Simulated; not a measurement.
Input and steps of a relaxation of cell and atoms on Li2O2 (P6_3/mmc) from a database structure (PBEsol). The input holds the cell as the database lists it.

```yaml
crystal:
  lattice:
    - [3.1026343295, 0.0, 0.0]
    - [-1.5513171647, 2.686960148, 0.0]
    - [0.0, 0.0, 7.56992946]
  atoms:
    - { symbol: Li, position: [0.0, 0.0, 0.0] }
    - { symbol: Li, position: [0.0, 0.0, 0.5] }
    - { symbol: Li, position: [0.33333333, 0.66666667, 0.25] }
    - { symbol: Li, position: [0.66666667, 0.33333333, 0.75] }
    - { symbol: O, position: [0.33333333, 0.66666667, 0.64856887] }
    - { symbol: O, position: [0.66666667, 0.33333333, 0.14856887] }
    - { symbol: O, position: [0.66666667, 0.33333333, 0.35143113] }
    - { symbol: O, position: [0.33333333, 0.66666667, 0.85143113] }
kpoints:
  mp_grid: { grid: [9, 9, 4] }
hamiltonian:
  xc: pbesol
scf:
  occupations: { method: fermi_dirac, width: 0.03 }
relax:
  f_tol: 0.01
  cell: {}
  max_steps: 120
```

The trajectory has 7 recorded frames, each with positions in Å and forces in eV/Å. The last, and any step after a large change of cell, is solved on a basis re-selected at its cell; pressure is positive in compression.

Step 1: energy 0.0 meV/atom from step 1, largest force component 0.245 eV/Å, pressure +0.50 GPa
```xyz
8
Lattice="3.1026 0.0000 0.0000 -1.5513 2.6870 0.0000 0.0000 0.0000 7.5699" Properties=species:S:1:pos:R:3:forces:R:3 pbc="T T T"
Li    0.0000    0.0000    0.0000    0.0000    0.0000    0.0000
Li    0.0000    0.0000    3.7850    0.0000    0.0000    0.0000
Li    0.0000    1.7913    1.8925    0.0000    0.0000    0.0000
Li    1.5513    0.8957    5.6774    0.0000    0.0000    0.0000
O     0.0000    1.7913    4.9096    0.0000    0.0000    0.2454
O     1.5513    0.8957    1.1247    0.0000    0.0000    0.2454
O     1.5513    0.8957    2.6603    0.0000    0.0000   -0.2454
O     0.0000    1.7913    6.4453    0.0000    0.0000   -0.2454
```

Step 2: energy -0.3 meV/atom from step 1, largest force component 0.141 eV/Å, pressure +0.36 GPa
```xyz
8
Lattice="3.1104 0.0000 0.0000 -1.5552 2.6937 0.0000 0.0000 0.0000 7.5604" Properties=species:S:1:pos:R:3:forces:R:3 pbc="T T T"
Li    0.0000    0.0000    0.0000    0.0000    0.0000    0.0000
Li    0.0000    0.0000    3.7802    0.0000    0.0000    0.0000
Li    0.0000    1.7958    1.8901    0.0000    0.0000    0.0000
Li    1.5552    0.8979    5.6703    0.0000    0.0000    0.0000
O     0.0000    1.7958    4.9053    0.0000    0.0000    0.1406
O     1.5552    0.8979    1.1251    0.0000    0.0000    0.1406
O     1.5552    0.8979    2.6551    0.0000    0.0000   -0.1406
O     0.0000    1.7958    6.4353    0.0000    0.0000   -0.1406
```

Step 3: energy -0.3 meV/atom from step 1, largest force component 0.006 eV/Å, pressure 0.00 GPa
```xyz
8
Lattice="3.1191 0.0000 0.0000 -1.5595 2.7012 0.0000 0.0000 0.0000 7.5770" Properties=species:S:1:pos:R:3:forces:R:3 pbc="T T T"
Li    0.0000    0.0000    0.0000    0.0000    0.0000    0.0000
Li    0.0000    0.0000    3.7885    0.0000    0.0000    0.0000
Li    0.0000    1.8008    1.8942    0.0000    0.0000    0.0000
Li    1.5595    0.9004    5.6827    0.0000    0.0000    0.0000
O     0.0000    1.8008    4.9212    0.0000    0.0000   -0.0065
O     1.5595    0.9004    1.1327    0.0000    0.0000   -0.0065
O     1.5595    0.9004    2.6557    0.0000    0.0000    0.0065
O     0.0000    1.8008    6.4442    0.0000    0.0000    0.0065
```

Step 4: energy -0.8 meV/atom from step 1, largest force component 0.007 eV/Å, pressure +0.11 GPa
```xyz
8
Lattice="3.1191 0.0000 0.0000 -1.5595 2.7012 0.0000 0.0000 0.0000 7.5770" Properties=species:S:1:pos:R:3:forces:R:3 pbc="T T T"
Li    0.0000    0.0000    0.0000    0.0000    0.0000    0.0000
Li    0.0000    0.0000    3.7885    0.0000    0.0000    0.0000
Li    0.0000    1.8008    1.8942    0.0000    0.0000    0.0000
Li    1.5595    0.9004    5.6827    0.0000    0.0000    0.0000
O     0.0000    1.8008    4.9212    0.0000    0.0000   -0.0068
O     1.5595    0.9004    1.1327    0.0000    0.0000   -0.0068
O     1.5595    0.9004    2.6557    0.0000    0.0000    0.0068
O     0.0000    1.8008    6.4442    0.0000    0.0000    0.0068
```

Step 5: energy -0.8 meV/atom from step 1, largest force component 0.004 eV/Å, pressure +0.04 GPa
```xyz
8
Lattice="3.1226 0.0000 0.0000 -1.5613 2.7043 0.0000 0.0000 0.0000 7.5633" Properties=species:S:1:pos:R:3:forces:R:3 pbc="T T T"
Li    0.0000    0.0000    0.0000    0.0000    0.0000    0.0000
Li    0.0000    0.0000    3.7816    0.0000    0.0000    0.0000
Li    0.0000    1.8028    1.8908    0.0000    0.0000    0.0000
Li    1.5613    0.9014    5.6724    0.0000    0.0000    0.0000
O     0.0000    1.8028    4.9110    0.0000    0.0000   -0.0042
O     1.5613    0.9014    1.1294    0.0000    0.0000   -0.0042
O     1.5613    0.9014    2.6523    0.0000    0.0000    0.0042
O     0.0000    1.8028    6.4339    0.0000    0.0000    0.0042
```

Step 6: energy -0.7 meV/atom from step 1, largest force component 0.000 eV/Å, pressure 0.00 GPa
```xyz
8
Lattice="3.1228 0.0000 0.0000 -1.5614 2.7044 0.0000 0.0000 0.0000 7.5649" Properties=species:S:1:pos:R:3:forces:R:3 pbc="T T T"
Li    0.0000    0.0000    0.0000    0.0000    0.0000    0.0000
Li    0.0000    0.0000    3.7824    0.0000    0.0000    0.0000
Li    0.0000    1.8029    1.8912    0.0000    0.0000    0.0000
Li    1.5614    0.9015    5.6737    0.0000    0.0000    0.0000
O     0.0000    1.8029    4.9121    0.0000    0.0000    0.0001
O     1.5614    0.9015    1.1297    0.0000    0.0000    0.0001
O     1.5614    0.9015    2.6528    0.0000    0.0000   -0.0001
O     0.0000    1.8029    6.4352    0.0000    0.0000   -0.0001
```

Step 7: energy -0.9 meV/atom from step 1, largest force component 0.000 eV/Å, pressure +0.01 GPa
```xyz
8
Lattice="3.1228 0.0000 0.0000 -1.5614 2.7044 0.0000 0.0000 0.0000 7.5649" Properties=species:S:1:pos:R:3:forces:R:3 pbc="T T T"
Li    0.0000    0.0000    0.0000    0.0000    0.0000    0.0000
Li    0.0000    0.0000    3.7824    0.0000    0.0000    0.0000
Li    0.0000    1.8029    1.8912    0.0000    0.0000    0.0000
Li    1.5614    0.9015    5.6737    0.0000    0.0000    0.0000
O     0.0000    1.8029    4.9121    0.0000    0.0000    0.0002
O     1.5614    0.9015    1.1297    0.0000    0.0000    0.0002
O     1.5614    0.9015    2.6528    0.0000    0.0000   -0.0002
O     0.0000    1.8029    6.4352    0.0000    0.0000   -0.0002
```

The walk took 5 steps, besides SCFs solved again on a fresh basis, and changed the volume by +1.2 %. The last SCF, on a fresh basis, lies 0.9 meV an atom below the first. At the end: the symmetry is P6_3/mmc (No. 194, hexagonal); conventional cell a = 3.123 Å, c = 7.565 Å, 7.99 Å³ an atom. Li has 6 O at 2.13 Å; Li has 6 O at 1.96 Å; O has 1 O at 1.52 Å and 6 Li at 1.96–2.13 Å.

Command: `dft run input.yaml --threads 4 --pin off --max-ram 4608MiB --backend cpu --events-out ev --progress --plain --runs-dir out`. Wall time 5.8 s on 4 threads of Intel(R) Xeon(R) Platinum 8259CL CPU @ 2.50GHz (Skylake/Cascade Lake) (shared host); peak host memory 0.45 GiB.

The values are computed, spin-unpolarised, and not measurements.
